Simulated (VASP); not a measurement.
# VH2 (Fm-3m) in VASP: further runs

The runs below take VH2 through single point, relaxation of cell and atoms, with PBE.

All numbers are computed with VASP 6.6.1; they aren't measurements. Logs are shortened: lines on timing, memory, paths and dates and some standing lists are left out, and cuts for length are marked.

## 1. The structure

The structure is cubic, space group Fm-3m (No. 225). Conventional cell: a = 4.210 Å, b = 4.210 Å, c = 4.210 Å, α = 90.00°, β = 90.00°, γ = 90.00°. V (site symmetry m-3m) has 8 H at 1.82 Å as nearest neighbours. H (site symmetry -43m) has 4 V at 1.82 Å as nearest neighbours.

The cell comes from a database or a generator and needn't be the stable form of this composition.

## 2. Single point, PBE

INCAR

```
ALGO = Fast ; EDIFF = 1E-6
ENCUT = 520 ; GGA = PE
ISIF = 2 ; ISMEAR = 0
LASPH = T ; LCHARG = T
LELF = T ; LREAL = F
LVHAR = T ; LWAVE = F
NBANDS = 14 ; NELM = 80
PREC = Accurate ; SIGMA = 0.1
```

KPOINTS

```
k-points
0
Gamma
  18 18 18
```

POSCAR

```
VH2
1.0
    0.0000000000      2.1050041123      2.1050041123
    2.1050041123      0.0000000000      2.1050041123
    2.1050041123      2.1050041123      0.0000000000
V H
1 2
Direct
    0.0000000000      0.0000000000      0.0000000000
    0.7500000000      0.7500000000      0.7500000000
    0.2500000000      0.2500000000      0.2500000000
```

Potentials or basis: VASP PAW PBE potentials, release 64 (V_sv, H).

Launch:

```
$ cat potpaw_PBE.64/V_sv/POTCAR potpaw_PBE.64/H/POTCAR > POTCAR
$ mpirun -np 1 vasp_std > vasp.out
```

OUTCAR:

```text
EDIFF = 1E-6
   ENCUT = 520
   GGA = PE
   ISIF = 2
   ISMEAR = 0
   LASPH = T
   LREAL = F
   NELM = 80
   PREC = Accurate

 ion  position               nearest neighbor table
   1  0.000  0.000  0.000-   2 1.82   3 1.82   2 1.82   2 1.82   2 1.82   3 1.82   3 1.82   3 1.82

   2  0.750  0.750  0.750-   1 1.82   1 1.82   1 1.82   1 1.82
   3  0.250  0.250  0.250-   1 1.82   1 1.82   1 1.82   1 1.82

  LATTYP: Found a face centered cubic cell.
 ALAT       =     4.2100082246

  Lattice vectors:

 A1 = (   0.0000000000,   2.1050041123,   2.1050041123)
 A2 = (   2.1050041123,   0.0000000000,   2.1050041123)
 A3 = (   2.1050041123,   2.1050041123,   0.0000000000)

Analysis of symmetry for initial positions (statically):
=====================================================================
 Subroutine PRICEL returns:
 Original cell was already a primitive cell.

 Routine SETGRP: Setting up the symmetry group for a
 face centered cubic supercell.

 Subroutine GETGRP returns: Found 48 space group operations
 (whereof 48 operations were pure point group operations)
 out of a pool of 48 trial point group operations.

The static configuration has the point symmetry O_h .

Analysis of symmetry for dynamics (positions and initial velocities):
=====================================================================
 Subroutine PRICEL returns:
 Original cell was already a primitive cell.

 Routine SETGRP: Setting up the symmetry group for a
 face centered cubic supercell.

 Subroutine GETGRP returns: Found 48 space group operations
 (whereof 48 operations were pure point group operations)
 out of a pool of 48 trial point group operations.

The dynamic configuration has the point symmetry O_h .

 Subroutine INISYM returns: Found 48 space group operations
 (whereof 48 operations are pure point group operations),
 and found     1 'primitive' translations

----------------------------------------------------------------------------------------

                                     Primitive cell

  volume of cell :      18.6547

  direct lattice vectors                    reciprocal lattice vectors
     0.000000000  2.105004112  2.105004112    -0.237529227  0.237529227  0.237529227
     2.105004112  0.000000000  2.105004112     0.237529227 -0.237529227  0.237529227
     2.105004112  2.105004112  0.000000000     0.237529227  0.237529227 -0.237529227

  length of vectors
     2.976925364  2.976925364  2.976925364     0.411412690  0.411412690  0.411412690

[... 97 lines left out ...]
   ISMEAR =     0;   SIGMA  =   0.10  broadening in eV -4-tet -1-fermi 0-gaus
   EFERMI_NEDOS =   21; number of points for ismear=-14 and -15
   IALGO  =     68    algorithm
   IMIX   =      4    mixing-type and parameters
     AMIX     =   0.40;   BMIX     =  1.00
     AMIX_MAG =   1.60;   BMIX_MAG =  1.00
  volume/ion in A,a.u.               =       6.22        41.96
  Fermi-wavevector in a.u.,A,eV,Ry     =   1.522331  2.876788 31.531371  2.317490
  Thomas-Fermi vector in A             =   2.630924
   LORBIT       =      0    0 simple, 1 ext, 2 COOP (PROOUT), +10 PAW based schemes
   GGA     = PE    functional components
   LHFCALC =     F    Hartree Fock is set to
   AEXX    =    0.0000 exact exchange contribution
   IVDW    =     0    specifies the selected vdW correction
   LEPSILON=     F    determine dielectric tensor
   LRPA    =     F    only Hartree local field effects (RPA)
 non-spin polarized calculation
 RMM-DIIS sequential band-by-band and
 Gauss-broadening in eV      SIGMA  =   0.10
  energy-cutoff  :      520.00
  volume of cell :       18.65
 maximum number of plane-waves:       531
 NGX is ok and might be reduce to    24
   NGX = 11   NGY = 11   NGZ = 11

 number of electron      14.9999995 magnetization

 Free energy of the ion-electron system (eV)
  ---------------------------------------------------
  ext. energy  EPLUGINS =         0.00000000
  ---------------------------------------------------
  free energy    TOTEN  =       -16.39449358 eV

  energy without entropy =      -16.38755285  energy(sigma->0) =      -16.39102322

 E-fermi :   8.5342     XC(G=0): -12.3397

 val. band max:        8.5327509954   @ k =  -0.3889   0.2778   0.1111
 cond. band min:       8.5594807607   @ k =   0.4444   0.2222   0.0000
 fundamental gap:      0.0267297653
 Fermi energy:         8.5342208169

 k-point     1 :       0.0000    0.0000    0.0000
  band No.  band energies     occupation
      1     -56.0237      2.00000
      2     -29.7020      2.00000
      3     -29.7020      2.00000
      4     -29.7020      2.00000
      5      -3.0538      2.00000
      6       7.5524      2.00000
      7       7.5524      2.00000
      8       7.5524      2.00000
      9       9.3049      0.00000
     10       9.3049      0.00000
     11       9.6353      0.00000
     12      24.5705      0.00000
     13      26.0332      0.00000
     14      26.0332      0.00000
[... 377 lines left out ...]
      1     -55.9959      2.00000
      2     -29.8849      2.00000
      3     -29.7368      2.00000
      4     -29.7214      2.00000
      5      -1.5517      2.00000
      6       4.3864      2.00000
      7       7.8431      2.00000
      8       7.9368      2.00000
      9       9.0875      0.00000
     10       9.4634      0.00000
     11      13.2489      0.00000
     12      18.9193      0.00000
     13      22.9100      0.00000
     14      23.9961      0.00000

 [... further k-points ...]

------------------------ aborting loop because EDIFF is reached ----------------------------------------

  FORCE on cell =-STRESS in cart. coord.  units (eV):
  Direction    XX          YY          ZZ          XY          YZ          ZX
  --------------------------------------------------------------------------------------
  -------------------------------------------------------------------------------------
  Total        0.0019548      0.0019548      0.0019548     -0.0000000     -0.0000000      0.0000000
  in kB        0.1678863      0.1678863      0.1678863     -0.0000000     -0.0000000      0.0000000
  external PRESSURE =       0.1678863 kB  Pullay stress =       0.0000000 kB

 VOLUME and BASIS-vectors are now :
 -----------------------------------------------------------------------------
  energy-cutoff  :      520.00
  volume of cell :       18.65
      direct lattice vectors                 reciprocal lattice vectors
     0.000000000  2.105004112  2.105004112    -0.237529227  0.237529227  0.237529227
     2.105004112  0.000000000  2.105004112     0.237529227 -0.237529227  0.237529227
     2.105004112  2.105004112  0.000000000     0.237529227  0.237529227 -0.237529227

 POSITION                                       TOTAL-FORCE (eV/Angst)
 -----------------------------------------------------------------------------------
      0.00000      0.00000      0.00000        -0.000000      0.000000     -0.000000
      3.15751      3.15751      3.15751         0.000000      0.000000      0.000000
      1.05250      1.05250      1.05250        -0.000000     -0.000000     -0.000000
 -----------------------------------------------------------------------------------
    total drift:                               -0.000000      0.000000      0.000000

  FREE ENERGIE OF THE ION-ELECTRON SYSTEM (eV)
  ---------------------------------------------------
  free  energy   TOTEN  =       -16.3944935834 eV

  energy  without entropy=      -16.3875528532  energy(sigma->0) =      -16.39102322
```

It took 21 s on 1 thread of Intel Xeon 6975P-C (Granite Rapids), shared host; peak memory 0.17 GiB.

Results:

```yaml
Free_energy: -16.3945 eV
Pressure: 0.0 GPa
Band_gap_on_the_k_mesh: none (metal or under the smearing width)
```

## 3. Relaxation of cell and atoms, PBE

This run uses another cell than the first one, of 6.15 Å³/atom, 0.989 times its volume.

INCAR

```
PREC = Accurate
ENCUT = 600
EDIFF = 1E-6
ISMEAR = 0
SIGMA = 0.1
LREAL = F
LASPH = T
NELM = 100
ALGO = Normal
ISIF = 3
LWAVE = F
LCHARG = F
GGA = PE
IBRION = 2
NSW = 100
EDIFFG = -0.01
```

KPOINTS

```
regular mesh
0
Gamma
  18 18 18
```

POSCAR

```
VH2
1.0
    0.0000000000      2.0975787600      2.0975787600
    2.0975787600      0.0000000000      2.0975787600
    2.0975787600      2.0975787600      0.0000000000
V H
1 2
Direct
    0.0000000000      0.0000000000      0.0000000000
    0.7500000000      0.7500000000      0.7500000000
    0.2500000000      0.2500000000      0.2500000000
```

Potentials or basis: VASP PAW PBE potentials, release 64 (V_sv, H).

Launch:

```
$ cat potpaw_PBE.64/V_sv/POTCAR potpaw_PBE.64/H/POTCAR > POTCAR
$ mpirun -np 1 vasp_std > vasp.out
```

OUTCAR:

```text
PREC = Accurate
   ENCUT = 600
   EDIFF = 1E-6
   ISMEAR = 0
   LREAL = F
   LASPH = T
   NELM = 100
   ISIF = 3
   GGA = PE
   IBRION = 2
   NSW = 100
   EDIFFG = -0.01

 ion  position               nearest neighbor table
   1  0.000  0.000  0.000-   2 1.82   2 1.82   2 1.82   2 1.82   3 1.82   3 1.82   3 1.82   3 1.82

   2  0.750  0.750  0.750-   1 1.82   1 1.82   1 1.82   1 1.82
   3  0.250  0.250  0.250-   1 1.82   1 1.82   1 1.82   1 1.82

  LATTYP: Found a face centered cubic cell.
 ALAT       =     4.1951575200

  Lattice vectors:

 A1 = (   0.0000000000,   2.0975787600,   2.0975787600)
 A2 = (   2.0975787600,   0.0000000000,   2.0975787600)
 A3 = (   2.0975787600,   2.0975787600,   0.0000000000)

Analysis of symmetry for initial positions (statically):
=====================================================================
 Subroutine PRICEL returns:
 Original cell was already a primitive cell.

 Routine SETGRP: Setting up the symmetry group for a
 face centered cubic supercell.

 Subroutine GETGRP returns: Found 48 space group operations
 (whereof 48 operations were pure point group operations)
 out of a pool of 48 trial point group operations.

The static configuration has the point symmetry O_h .

Analysis of symmetry for dynamics (positions and initial velocities):
=====================================================================
 Subroutine PRICEL returns:
 Original cell was already a primitive cell.

 Routine SETGRP: Setting up the symmetry group for a
 face centered cubic supercell.

 Subroutine GETGRP returns: Found 48 space group operations
 (whereof 48 operations were pure point group operations)
 out of a pool of 48 trial point group operations.

The dynamic configuration has the point symmetry O_h .

 Subroutine INISYM returns: Found 48 space group operations
 (whereof 48 operations are pure point group operations),
 and found     1 'primitive' translations

----------------------------------------------------------------------------------------

                                     Primitive cell

  volume of cell :      18.4580

  direct lattice vectors                    reciprocal lattice vectors
     0.000000000  2.097578760  2.097578760    -0.238370072  0.238370072  0.238370072
     2.097578760  0.000000000  2.097578760     0.238370072 -0.238370072  0.238370072
     2.097578760  2.097578760  0.000000000     0.238370072  0.238370072 -0.238370072

  length of vectors
     2.966424331  2.966424331  2.966424331     0.412869076  0.412869076  0.412869076

[... 120 lines left out ...]

--------------------------------------- Ionic step        1  -------------------------------------------

 number of electron      14.9999994 magnetization

 Free energy of the ion-electron system (eV)
  ---------------------------------------------------
  ext. energy  EPLUGINS =         0.00000000
  ---------------------------------------------------
  free energy    TOTEN  =       -16.39381430 eV

  energy without entropy =      -16.38697106  energy(sigma->0) =      -16.39039268

------------------------ aborting loop because EDIFF is reached ----------------------------------------

  FORCE on cell =-STRESS in cart. coord.  units (eV):
  Direction    XX          YY          ZZ          XY          YZ          ZX
  --------------------------------------------------------------------------------------
  -------------------------------------------------------------------------------------
  Total        0.2318224      0.2318224      0.2318224      0.0000000      0.0000000      0.0000000
  in kB       20.1224604     20.1224604     20.1224604      0.0000000      0.0000000      0.0000000
  external PRESSURE =      20.1224604 kB  Pullay stress =       0.0000000 kB

 VOLUME and BASIS-vectors are now :
 -----------------------------------------------------------------------------
  energy-cutoff  :      600.00
  volume of cell :       18.46
      direct lattice vectors                 reciprocal lattice vectors
     0.000000000  2.097578760  2.097578760    -0.238370072  0.238370072  0.238370072
     2.097578760  0.000000000  2.097578760     0.238370072 -0.238370072  0.238370072
     2.097578760  2.097578760  0.000000000     0.238370072  0.238370072 -0.238370072

 POSITION                                       TOTAL-FORCE (eV/Angst)
 -----------------------------------------------------------------------------------
      0.00000      0.00000      0.00000         0.000000     -0.000000      0.000000
      3.14637      3.14637      3.14637        -0.000000     -0.000000     -0.000000
      1.04879      1.04879      1.04879         0.000000      0.000000      0.000000
 -----------------------------------------------------------------------------------
    total drift:                               -0.000000      0.000000      0.000000

  FREE ENERGIE OF THE ION-ELECTRON SYSTEM (eV)
  ---------------------------------------------------
  free  energy   TOTEN  =       -16.3938142958 eV

  energy  without entropy=      -16.3869710631  energy(sigma->0) =      -16.39039268

--------------------------------------- Ionic step        2  -------------------------------------------

 number of electron      14.9999995 magnetization

 Free energy of the ion-electron system (eV)
  ---------------------------------------------------
  ext. energy  EPLUGINS =         0.00000000
  ---------------------------------------------------
  free energy    TOTEN  =       -16.39525282 eV

  energy without entropy =      -16.38830690  energy(sigma->0) =      -16.39177986

 E-fermi :   8.5273     XC(G=0): -12.3368

 val. band max:        8.5258614570   @ k =  -0.3889   0.2778   0.1111
 cond. band min:       8.5525301161   @ k =   0.4444   0.2222   0.0000
 fundamental gap:      0.0266686591
 Fermi energy:         8.5273220182

 k-point     1 :       0.0000    0.0000    0.0000
  band No.  band energies     occupation
      1     -56.0311      2.00000
      2     -29.7098      2.00000
      3     -29.7098      2.00000
      4     -29.7098      2.00000
      5      -3.0566      2.00000
      6       7.5463      2.00000
      7       7.5463      2.00000
      8       7.5463      2.00000
      9       9.2973      0.00000
     10       9.2973      0.00000
     11       9.6284      0.00000
[... 309 lines left out ...]
 k-point    24 :      -0.2222    0.0556    0.0000
  band No.  band energies     occupation
      1     -56.0034      2.00000
      2     -29.8924      2.00000
      3     -29.7445      2.00000
      4     -29.7292      2.00000
      5      -1.5554      2.00000
      6       4.3815      2.00000
      7       7.8367      2.00000
      8       7.9304      2.00000
      9       9.0802      0.00000
     10       9.4557      0.00000
     11      13.2384      0.00000

 [... further k-points ...]

------------------------ aborting loop because EDIFF is reached ----------------------------------------

  FORCE on cell =-STRESS in cart. coord.  units (eV):
  Direction    XX          YY          ZZ          XY          YZ          ZX
  --------------------------------------------------------------------------------------
  -------------------------------------------------------------------------------------
  Total        0.0137648      0.0137648      0.0137648     -0.0000000     -0.0000000      0.0000000
  in kB        1.1815382      1.1815382      1.1815382     -0.0000000     -0.0000000      0.0000000
  external PRESSURE =       1.1815382 kB  Pullay stress =       0.0000000 kB

 VOLUME and BASIS-vectors are now :
 -----------------------------------------------------------------------------
  energy-cutoff  :      600.00
  volume of cell :       18.67
      direct lattice vectors                 reciprocal lattice vectors
    -0.000000000  2.105398342  2.105398342    -0.237484751  0.237484751  0.237484751
     2.105398342  0.000000000  2.105398342     0.237484751 -0.237484751  0.237484751
     2.105398342  2.105398342  0.000000000     0.237484751  0.237484751 -0.237484751

 POSITION                                       TOTAL-FORCE (eV/Angst)
 -----------------------------------------------------------------------------------
      2.10540      4.21080      2.10540         0.000000      0.000000      0.000000
      3.15810      3.15810      3.15810        -0.000000     -0.000000     -0.000000
      1.05270      1.05270      1.05270         0.000000      0.000000      0.000000
 -----------------------------------------------------------------------------------
    total drift:                               -0.000000     -0.000000      0.000000

  FREE ENERGIE OF THE ION-ELECTRON SYSTEM (eV)
  ---------------------------------------------------
  free  energy   TOTEN  =       -16.3952528181 eV

  energy  without entropy=      -16.3883069023  energy(sigma->0) =      -16.39177986

 reached required accuracy - stopping structural energy minimisation
```

CONTCAR:

```text
VH2
   1.00000000000000
    -0.0000000000000000    2.1053983420079563    2.1053983420079563
     2.1053983420079563    0.0000000000000000    2.1053983420079563
     2.1053983420079563    2.1053983420079563    0.0000000000000000
  V               H
     1     2
Direct
     1.0000000000000000    0.0000000000000000    1.0000000000000000
     0.7500000000000000    0.7500000000000000    0.7500000000000000
     0.2500000000000000    0.2500000000000000    0.2500000000000000

  0.00000000E+00  0.00000000E+00  0.00000000E+00
  0.00000000E+00  0.00000000E+00  0.00000000E+00
  0.00000000E+00  0.00000000E+00  0.00000000E+00
```

Wall time 24 s (1 thread of Intel Xeon 6975P-C (Granite Rapids), shared host); peak memory 0.17 GiB.

What came out:

```yaml
Free_energy: -16.3953 eV
Relaxed_volume: 6.22 Å³/atom
Relaxed_cell: a = 2.977 Å, b = 2.977 Å, c = 2.977 Å, α = 60.00°, β = 60.00°, γ = 60.00°
Space_group_after_relaxing_to_0.05_Å: Fm-3m (No. 225)
Energy_gained_by_relaxing: 0.5 meV/atom
Ionic_steps: 2
Pressure_after_relaxing: 0.1 GPa
Band_gap_on_the_k_mesh: none (metal or under the smearing width)
```

Step by step:
```
step  energy change (eV)  largest force (eV/Å)  pressure (GPa)  volume (Å³)
   1              0.0000                0.0000            2.01        18.46
   2             -0.0014                0.0000            0.12        18.67
```

Final structure:
```
V H
1.0
     0.00000    2.10540    2.10540
     2.10540    0.00000    2.10540
     2.10540    2.10540    0.00000
V H
1 2
Cartesian
  2.1054 4.2108 2.1054
  3.1581 3.1581 3.1581
  1.0527 1.0527 1.0527
```

(Continued in part 2 of 2.)
